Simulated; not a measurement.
# BBr3: a ladder of calculations

Cell of run 1: a COD entry, atoms as given.

Space group P6_3/m (No. 176); a = 6.4304, c = 6.8466 Å, γ = 120.00°.

| site | Wyckoff | site symmetry | x | y | z |
| --- | --- | --- | --- | --- | --- |
| B | 2c | -6.. | 0.3333 | 0.6667 | 0.2500 |
| Br | 6h | m.. | 0.0471 | 0.3631 | 0.2500 |

One atom of each set is listed.

Relaxed positions (PBE, cell held):

B (0.3333, 0.6667, 0.2500)
Br (0.0474, 0.3612, 0.2500)

All runs are DFT with the program (plane waves and PAW, scalar-relativistic unless spin–orbit coupling is named, Γ-centred meshes, Fermi–Dirac smearing where given) in this cell.

Run 1: PBE, atoms as given; 420 eV, 6×6×5 k-points, smearing 0.01 eV.
Run 2: r2SCAN, atoms as given; 500 eV, 6×6×5 k-points, smearing 0.01 eV.
Run 3: PBE, atoms relaxed; 420 eV, 6×6×5 k-points, smearing 0.01 eV.
Run 4: r2SCAN, at the relaxed atoms; 500 eV, 6×6×5 k-points, smearing 0.01 eV.

```csv
run,B V_zz (η),Br V_zz (η)
1,2.11 (0.00),46.2 (0.52)
2,2.25 (0.00),46.5 (0.50)
3,?,?
4,2.25 (0.00),47.0 (0.49)
```

V_zz in 10²¹ V/m².

Q: Estimate the row of run 3.

A: B: 2.11 (0.00); Br: 46.6 (0.51). It lies nearest to run 4, from whose tensors on these sites it differs by 0.46 at most (largest principal value of the difference, on Br). Taken one at a time, the positions of the atoms (as given or relaxed) move the tensors on these sites by up to 0.76 (largest principal value of the change, on Br), the functional (r2SCAN with its higher cutoff) by 0.46 (Br).

Time and hardware: 4 timed runs behind this (inputs of 8 atoms) took 13 to 29 s of wall time each, on one thread of Arm Neoverse V2. Launch command: `dft run input.yaml --threads 1 --pin off --max-ram 3072MiB --backend cpu --events-out ev --progress --plain --runs-dir out`. The hosts were shared with other jobs. The program was a development build.
